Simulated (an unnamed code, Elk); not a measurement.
# Equation of state of Pd under LDA

It takes space group Fm-3m (No. 225, cubic). Conventional cell: a = 3.893 Å, b = 3.893 Å, c = 3.893 Å, α = 90.00°, β = 90.00°, γ = 90.00°. Pd (site symmetry m-3m) has 12 Pd at 2.75 Å as nearest neighbours.

The cell was scaled at fixed shape and fractions and run with Elk, all-electron APW+lo, large basis; LDA, k mesh 12 × 12 × 12 on the cell of 1 atom, fermi-dirac occupations of 0.05 eV, no spin polarisation, no spin-orbit coupling. Energies are those that the program minimises, any entropy of the smearing included. For a metal such a mesh isn't converged to the digits shown.

```tsv
V (Å³/atom)	energy over the lowest row (meV/atom)
13.8650	3.56
14.1600	0.00
14.4550	5.15
14.7500	?
15.0450	37.17
15.3400	62.11
15.6350	92.50
```

Question: Fit the third-order Birch-Murnaghan form, give V0, B0 and B′, and predict the energy left open.

Answer: With y = (V0/V)^(2/3), E = E0 + (9 V0 B0/16) [(y - 1)³ B′ + (y - 1)² (6 - 4y)]. Least squares through the rows shown give V0 = 14.1265 Å³/atom, E0 = -0.01 meV, B0 = 226.6 GPa (1 eV/Å³ = 160.218 GPa) and B′ = 5.17, with a largest miss of 0.11 meV, so B0 and B′ are loose. At V = 14.7500 the form with these constants gives 17.80 meV; the run gave 17.82 meV an atom. Other set-ups at this level, from all their volumes (Å³/atom, GPa): unnamed code, all-electron LAPW, scalar-relativistic: V0 14.131, B0 229. Measured volume: 14.72 Å³/atom at 300 K (a printed reference work), so the fit lies -4.0 % from it. The runs are for a static lattice.

Wall times: LDA equation of state in the unnamed code, 33 s on one thread of Arm Neoverse V2. The hosts were shared, and the unnamed code was a development build.
